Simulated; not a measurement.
## Calculated field gradients at the nuclei for K2CaC2O6

The cell is an entry of the Crystallography Open Database (COD), its atoms then relaxed with PBE in this cell.

Space group R-3m:H (No. 166); a = 5.3800, c = 18.1200 Å, γ = 120.00°.

| site | Wyckoff | site symmetry | x | y | z |
| --- | --- | --- | --- | --- | --- |
| K | 6c | 3m | 0.0000 | 0.0000 | 0.2091 |
| Ca | 3a | -3m | 0.0000 | 0.0000 | 0.0000 |
| C | 6c | 3m | 0.0000 | 0.0000 | 0.5878 |
| O | 18h | .m | 0.1390 | 0.8610 | 0.5872 |

One atom of each set is listed; the run and its k-mesh use a cell of 11 atoms with edges of 6.79, 6.79, 6.79 Å.

The numbers come from a DFT calculation (r2SCAN, plane waves and PAW (field gradients read without the response of the frozen cores, which leaves them typically 4 to 6 % off), scalar-relativistic, 500 eV cutoff, Γ-centred 5×5×5 k-points, Fermi–Dirac smearing 0.02 eV).

V_zz is the principal component of the electric field gradient with the largest magnitude, η = (V_xx − V_yy)/V_zz and C_Q = eQV_zz/h.

⁴¹K: I = 3/2, Q = 73.40 mb; 43Ca: I = 7/2, Q = -40.80 mb; ¹⁷O: I = 5/2, Q = -25.58 mb. Q values from Pyykkö, Mol. Phys. 116, 1328 (2018).

Problem. Which values are expected at the nuclei?

Solution. 

```csv
site,atoms,first shell,V_zz (10²¹ V/m²),η,C_Q (MHz)
K,2,9 O at 2.82–2.97 Å,2.23,0.00,3.96
Ca,1,6 O at 2.31 Å,-0.16,0.00,0.157
C,2,3 O at 1.30 Å,3.15,0.00,–
O,6,"1 C at 1.30 Å; also 1 Ca at 2.31 Å, 3 K at 2.82–2.97 Å",12.85,0.97,-7.95
```

An axis of threefold or higher order runs through K, Ca and C, so V_zz lies along it and η is zero.

C has no stable isotope with a ground-state quadrupole moment in the table, so no C_Q is given.

The largest force is 0.5 eV/Å, so the atoms aren't at the calculated equilibrium and relaxing them would move these values. Where η is near 1 the sign of V_zz means little.

The run behind this (11 atoms in its input) took 12 s of wall time on one thread of Intel Xeon 6975P-C (Granite Rapids), with a peak memory of 1 GiB. The command was `dft run input.yaml --threads 1 --pin off --max-ram 3072MiB --backend cpu --events-out ev --progress --plain --runs-dir out`. The host was shared, and the program was a development build.
